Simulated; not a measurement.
From the elastic tensor of BeCo at 15 GPa (stress–strain coefficients) to moduli and sound speeds

The calculation used DFT PBEsol, scalar-relativistic, plane waves, PAW. Cutoff 420 eV, 16×16×16 k-points (Γ-centred), Gaussian smearing of 0.20 eV. Collinear spin, site moments 0.0, 0.3 μB.

Symmetry: Pm-3m, No. 221, cubic system. The conventional cell has a = 2.514 Å, b = 2.514 Å, c = 2.514 Å, α = 90.00°, β = 90.00°, γ = 90.00°. Be (site symmetry m-3m) has 8 Co at 2.18 Å as nearest neighbours. Co (site symmetry m-3m) is surrounded by 8 Be at 2.18 Å.

In a metal, frequencies and elastic constants depend on the k mesh and the smearing, soft modes and shear constants most. Other phases may be more stable at this pressure.

Relaxed-ion constants (GPa, on the Cartesian axes of the calculation):
C11 = 425.8, C12 = 195.7, C13 = 195.7, C22 = 425.8, C23 = 195.7, C33 = 425.8, C44 = 190.6, C55 = 190.6, C66 = 190.6 GPa; the others vanish.

Density 7.104 g/cm³; 2 atoms in 15.88 Å³.

The values that follow are for a polycrystal of randomly turned grains, by Hill's mean where one number stands.

With S = C⁻¹: B_V = (C11+C22+C33+2(C12+C13+C23))/9, G_V = (C11+C22+C33−C12−C13−C23+3(C44+C55+C66))/15, 1/B_R = S11+S22+S33+2(S12+S13+S23), 15/G_R = 4(S11+S22+S33−S12−S13−S23)+3(S44+S55+S66); Hill is their mean. Then v_l = √((B+4G/3)/ρ), v_t = √(G/ρ), v_m = [(2/v_t³+1/v_l³)/3]^(−1/3) and Θ = (ħ/k_B)·v_m·(6π²n/V)^(1/3) for n atoms in the volume V; E = 9BG/(3B+G), ν = (3B−2G)/(2(3B+G)) and A^U = 5G_V/G_R + B_V/B_R − 6.

| Item | Value |
| --- | --- |
| Bulk modulus, Voigt / Reuss / Hill | 272.4 / 272.4 / 272.4 GPa |
| Shear modulus, Voigt / Reuss / Hill | 160.4 / 151.0 / 155.7 GPa |
| Young's modulus | 392 GPa |
| Poisson ratio | 0.260 |
| Pugh ratio B/G | 1.75 |
| Universal anisotropy index | 0.31 |
| Longitudinal and transverse sound speeds | 8220 and 4681 m/s |
| Debye temperature from the mean sound speed | 776 K |

Cost: 1 run of about 4.3 core-minutes, on Arm Neoverse N1 (shared hosts).